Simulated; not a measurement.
An 8-atom cell of CsBrF6 started from a crystallographic database at its r2SCAN geometry, run in a PAW code at 4 levels of theory. Spin-unpolarised throughout; all numbers are computed.

The LDA input:
```yaml
crystal:
  lattice:
    - [3.9370929801, 2.2730816919, 2.6652249328]
    - [-3.9370929801, 2.2730816919, 2.6652249328]
    - [0.0, -4.5461633838, 2.6652249328]
  atoms:
    - { symbol: Cs, position: [0.5, 0.5, 0.5] }
    - { symbol: Br, position: [0.0, 0.0, 0.0] }
    - { symbol: F, position: [0.0761976389, 0.810558223, 0.6995922193] }
    - { symbol: F, position: [0.6995922193, 0.0761976389, 0.810558223] }
    - { symbol: F, position: [0.810558223, 0.6995922193, 0.0761976389] }
    - { symbol: F, position: [0.9238023611, 0.189441777, 0.3004077807] }
    - { symbol: F, position: [0.3004077807, 0.9238023611, 0.189441777] }
    - { symbol: F, position: [0.189441777, 0.3004077807, 0.9238023611] }
kpoints:
  mp_grid: { grid: [6, 6, 6] }
  band_path:
    path:
      - [0.0, 0.0, 0.0]
      - [0.5, 0.0, 0.0]
      - [0.5, -0.5, 0.5]
      - [0.3957990098, -0.6042009902, 0.3957990098]
      - [0.5, -0.5, 0.0]
      - [0.0, 0.0, 0.5]
    npoints: 1
hamiltonian:
  xc: lda
scf:
  occupations: { method: fixed }
  n_extra_bands: 6
output:
  forces: true
  stress: true
  eigenvalues: true
  write_density: true
  write_potential: true
  elf: true
  volumetric_format: npy
```

Main results, then, where recorded, the levels near the gap in eV from the Fermi energy (columns number the bands from 0), one row a point of the path (Γ, L, T, P₀, F, L):
```
Crystal: 8 atoms, lattice volume = 143.112 Å³
Symmetry: 6 space group operations
Space group: R-3 (ITA 148)
```
```
Basis set: ecut = 420 eV, 2781 PW (Γ)
k-points: 40 of 216
SCF converged after 7 iterations
Free energy (F): -12956.866827 eV
Fermi energy:    0.509844 eV
--- Forces (eV/Å), atoms counted from 1 ---
  atom   1  Cs      0.00000      0.00000      0.00000
  atom   2  Br      0.00000      0.00000      0.00000
  atom   3  F     -0.09449    -0.13842      0.10225
  atom   4  F       0.16712    -0.01263      0.10225
  atom   5  F     -0.07263      0.15104      0.10225
  atom   6  F       0.09449      0.13842    -0.10225
  atom   7  F     -0.16712      0.01263    -0.10225
  atom   8  F       0.07263    -0.15104    -0.10225
--- Stress (GPa, compression-positive) ---
       -2.568670       0.000000       0.000000
        0.000000      -2.568670       0.000000
        0.000000       0.000000      -2.446287
  P = ⅓ Tr σ = -2.5279 GPa (-25.279 kbar)
```
```tsv
band_24	band_25	band_26	band_27	band_28	band_29	band_30	band_31
-1.535	-1.464	-1.464	-1.259	-0.285	4.272	4.272	4.426
-1.575	-1.323	-1.270	-1.194	0.000	4.069	4.125	4.336
-1.680	-1.323	-1.245	-1.245	-0.082	4.239	4.311	4.311
-1.697	-1.297	-1.242	-1.242	-0.062	4.236	4.269	4.269
-1.574	-1.392	-1.264	-1.238	-0.081	4.186	4.289	4.400
-1.575	-1.323	-1.270	-1.194	0.000	4.069	4.125	4.336
```

LDA gives a direct gap of 4.07 eV at L.

HSE06. Against the first input these blocks differ (the band path and keys that only write files left aside):
```yaml
kpoints:
  mp_grid: { grid: [4, 4, 4] }
hamiltonian:
  xc: hse06
```

```
Basis set: ecut = 420 eV, 2781 PW (Γ)
k-points: 14 of 64
Exchange kernel: α = 0.2500, screened, ω = 0.2079 Å⁻¹, Wigner–Seitz truncation, v(0) = 1046.0518 eV·Å³, q-mesh 4×4×4
hybrid outer 1: dexx = +2.660e-2 eV, tail = 5.78e-5 eV
hybrid outer 2: dexx = +8.774e-7 eV, tail = 2.45e-8 eV, Δε = 3.57e-3 eV, ΔF = 1.55e-2 eV/Å
hybrid outer 3: dexx = +5.656e-10 eV, tail = 9.63e-10 eV, Δε = 6.57e-5 eV, ΔF = 2.74e-4 eV/Å
hybrid SCF converged: 3 outer / 12 inner (+3 warm-up)
Free energy (F): -13303.649969 eV
Fermi energy:    0.062427 eV
--- Forces (eV/Å), atoms counted from 1 ---
  atom   1  Cs      0.00000      0.00000      0.00000
  atom   2  Br      0.00000      0.00000      0.00000
  atom   3  F     -0.27222    -0.30354      0.28834
  atom   4  F       0.39898    -0.08398      0.28834
  atom   5  F     -0.12676      0.38752      0.28834
  atom   6  F       0.27222      0.30354    -0.28834
  atom   7  F     -0.39898      0.08398    -0.28834
  atom   8  F       0.12676    -0.38752    -0.28834
--- Stress (GPa, compression-positive) ---
       -0.999494       0.000000       0.000000
        0.000000      -0.999494       0.000000
        0.000000       0.000000      -0.976388
  P = ⅓ Tr σ = -0.9918 GPa (-9.918 kbar)
```
```tsv
band_24	band_25	band_26	band_27	band_28	band_29	band_30	band_31
-2.440	-2.439	-2.439	-2.239	-0.278	5.477	5.477	5.656
-2.519	-2.288	-2.224	-2.174	0.000	5.259	5.321	5.555
-2.679	-2.312	-2.225	-2.225	-0.079	5.455	5.512	5.512
-2.655	-2.284	-2.218	-2.218	-0.059	5.451	5.467	5.467
-2.504	-2.369	-2.254	-2.221	-0.079	5.378	5.498	5.614
-2.519	-2.288	-2.224	-2.174	0.000	5.259	5.321	5.555
```

HSE06 gives a direct gap of 5.26 eV at L. The mean pressure at these positions is -1.0 GPa, compression counted positive. The stress of a hybrid is loosely converged here.

Task: In the first input these blocks are replaced (the band path and keys that only write files left aside):
```yaml
crystal:
  host: atoms
kpoints:
  mp_grid: { grid: [4, 4, 4] }
hamiltonian:
  xc:
    exchange: pbe
    correlation: pbe
    exx: { coeff: inverse_dielectric }
```
What comes out?

Result:
```
ε∞ on k-mesh 2×2×2 of a primitive cell: xx 2.4060, yy 2.4060, zz 2.4670; 3/Tr ε∞, of that cell with its empty space = 0.41214022646758897
Basis set: ecut = 420 eV, 2781 PW (Γ)
k-points: 14 of 64
hybrid outer 1: dexx = +1.498e-1 eV, tail = 3.70e-4 eV
hybrid outer 2: dexx = +1.390e-5 eV, tail = 5.15e-7 eV, Δε = 3.80e-3 eV, ΔF = 5.64e-2 eV/Å
hybrid outer 3: dexx = +4.248e-8 eV, tail = 3.56e-9 eV, Δε = 3.63e-4 eV, ΔF = 1.14e-3 eV/Å
hybrid SCF converged: 3 outer / 17 inner (+3 warm-up)
Free energy (F): -13305.724131 eV
Fermi energy:    -1.168503 eV
--- Forces (eV/Å), atoms counted from 1 ---
  atom   1  Cs      0.00000      0.00000      0.00000
  atom   2  Br      0.00000      0.00000      0.00000
  atom   3  F     -0.56360    -0.61403      0.58958
  atom   4  F       0.81356    -0.18108      0.58958
  atom   5  F     -0.24997      0.79510      0.58958
  atom   6  F       0.56360      0.61403    -0.58958
  atom   7  F     -0.81356      0.18108    -0.58958
  atom   8  F       0.24997    -0.79510    -0.58958
--- Stress (GPa, compression-positive) ---
       -3.417392       0.000000       0.000000
        0.000000      -3.417392       0.000000
        0.000000       0.000000      -3.446499
  P = ⅓ Tr σ = -3.4271 GPa (-34.271 kbar)
```
```tsv
band_24	band_25	band_26	band_27	band_28	band_29	band_30	band_31
-3.078	-2.999	-2.999	-2.882	-0.289	7.563	7.563	7.754
-3.138	-2.920	-2.813	-2.789	0.000	7.322	7.389	7.642
-3.337	-2.959	-2.857	-2.857	-0.090	7.535	7.594	7.594
-3.201	-2.924	-2.843	-2.843	-0.068	7.530	7.546	7.546
-3.049	-3.010	-2.897	-2.860	-0.087	7.449	7.585	7.702
-3.138	-2.920	-2.813	-2.789	0.000	7.322	7.389	7.642
```
With DDH-PBE0 the gap is 7.32 eV and direct, at L. The mean pressure at these positions is -3.4 GPa, compression counted positive. (The program warns that its thresholds are loose for a hybrid's stress.)

Task: Another run on the same cell gave
```
Basis set: ecut = 420 eV, 2781 PW (Γ)
k-points: 14 of 64
hybrid outer 1: dexx = +1.727e0 eV, tail = 9.58e-3 eV
hybrid outer 2: dexx = +9.017e-4 eV, tail = 6.43e-5 eV, Δε = 3.13e-2 eV, ΔF = 3.25e-1 eV/Å
hybrid outer 3: dexx = +1.299e-5 eV, tail = 5.99e-7 eV, Δε = 3.77e-3 eV, ΔF = 1.84e-2 eV/Å
hybrid outer 4: dexx = +8.470e-8 eV, tail = 8.51e-9 eV, Δε = 2.03e-4 eV, ΔF = 2.12e-3 eV/Å
hybrid outer 5: dexx = +1.158e-9 eV, tail = 3.77e-10 eV, Δε = 2.83e-5 eV, ΔF = 4.20e-5 eV/Å
hybrid SCF converged: 5 outer / 27 inner (+4 warm-up)
Free energy (F): -13137.035321 eV
Fermi energy:    -3.158556 eV
--- Forces (eV/Å), atoms counted from 1 ---
  atom   1  Cs      0.00000      0.00000      0.00000
  atom   2  Br      0.00000      0.00000      0.00000
  atom   3  F     -0.98786    -1.03614      1.02835
  atom   4  F       1.39125    -0.33744      1.02835
  atom   5  F     -0.40340      1.37358      1.02835
  atom   6  F       0.98786      1.03614    -1.02835
  atom   7  F     -1.39125      0.33744    -1.02835
  atom   8  F       0.40340    -1.37358    -1.02835
--- Stress (GPa, compression-positive) ---
       -5.081495       0.000000       0.000000
        0.000000      -5.081495       0.000000
        0.000000       0.000000      -4.951028
  P = ⅓ Tr σ = -5.0380 GPa (-50.380 kbar)
```
```tsv
band_24	band_25	band_26	band_27	band_28	band_29	band_30	band_31
-5.082	-4.411	-4.192	-4.192	-0.312	12.745	12.745	12.976
-5.098	-4.615	-4.365	-4.024	0.000	12.413	12.508	12.833
-5.078	-4.406	-4.106	-4.106	-0.124	12.704	12.762	12.762
-5.093	-4.256	-4.134	-4.134	-0.098	12.693	12.700	12.700
-5.045	-4.455	-4.330	-4.211	-0.115	12.576	12.767	12.895
-5.098	-4.615	-4.365	-4.024	0.000	12.413	12.508	12.833
```
Which level of theory and mesh gave it?

Result: It is Hartree-Fock, judged by the exchange loop and the size of the gap (a near hybrid could fit too), on 4×4×4; the blocks that differ from the first input, but for the band path:
```yaml
kpoints:
  mp_grid: { grid: [4, 4, 4] }
hamiltonian:
  xc: hf
```
Hartree-Fock gives a direct gap of 12.41 eV at L. With the atoms held, the mean pressure is -5.0 GPa (compression positive). The stress of a hybrid is loosely converged here.

Small level splittings and stresses of the hybrids carry the error of their coarser meshes.

Totals of different functionals can't be compared.

The runs are scalar-relativistic, without spin-orbit coupling.

The meshes of the hybrids are coarse, so their gaps aren't converged to the digits shown.

Timing: 8 timed runs behind this (inputs of 8 atoms) took 6.6 s to 3.5 min of wall time each (median 60 s), on 4 threads of Intel Xeon Platinum 8259CL (Skylake/Cascade Lake). Among them: LDA single point, 6.6 s; PBE band structure, 7.4 s; PBE relaxation, 32 s; r2SCAN relaxation, 65 s; HSE06 single point, 3 min. Launch command: `dft run input.yaml --threads 4 --pin off --max-ram 7372MiB --backend cpu --events-out ev --progress --plain --runs-dir out`. Each time covers all that its run computed. The machines were shared, so the times are rough. The program was a development build.
